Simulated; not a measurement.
**An input for Ni**

The cell (1 atom) is Ni as an experimental structure (space group Fm-3m). Source: COD entry 2102263, which need not be the ambient phase.

Level of theory: DFT, PBE, PAW, plane waves, scalar-relativistic.

```yaml
crystal:
  lattice:
    - [0.0, 1.77195, 1.77195]
    - [1.77195, 0.0, 1.77195]
    - [1.77195, 1.77195, 0.0]
  atoms:
    - { symbol: Ni, position: [0.0, 0.0, 0.0], spin: 2.0 }
magnetization:
  spin_polarized: true
hamiltonian:
  xc: pbe
  pseudopotentials: { kind: paw }
basis:
  ecutwfc: 420
kpoints:
  mp_grid: { grid: [12, 12, 12] }
scf:
  occupations: { method: fermi_dirac, width: 0.05 }
  lower_state_search: "off"
  algorithm: density_mixing
  max_iter: 100
  mixing: { algorithm: broyden, ndim: 8, beta: 1.2 }
output:
  forces: true
  stress: true
```

With one magnetic atom in the cell its copies can only be parallel; orders in a larger cell may lie lower. Only one magnetic start was run, with no search, so the state need not be the lowest.

The run was started with:
```sh
dft run input.yaml --threads 2 --pin off --max-ram 5120MiB --backend cpu --events-out ev --progress --plain --runs-dir out
```

Machine: 2 threads of Arm Neoverse V2, with other jobs on the host.

**Question.** Does the program run this input?

**Answer.** No, it refuses it: invalid value for `scf.mixing.beta`: must be finite and in (0, 1]; got 1.2

**Question.** What has to change?

**Answer.** The setting at fault is “Broyden, β 1.2, history 8”: with the default settings (MSR1 mixing, preconditioner none) the same cell converges in 10 iterations, spin-polarised, site moments Ni1 0.73 μB, total 0.69 μB per cell, no gap on the k-mesh. Changes that cure it: β lowered to 0.3 (12 iterations).
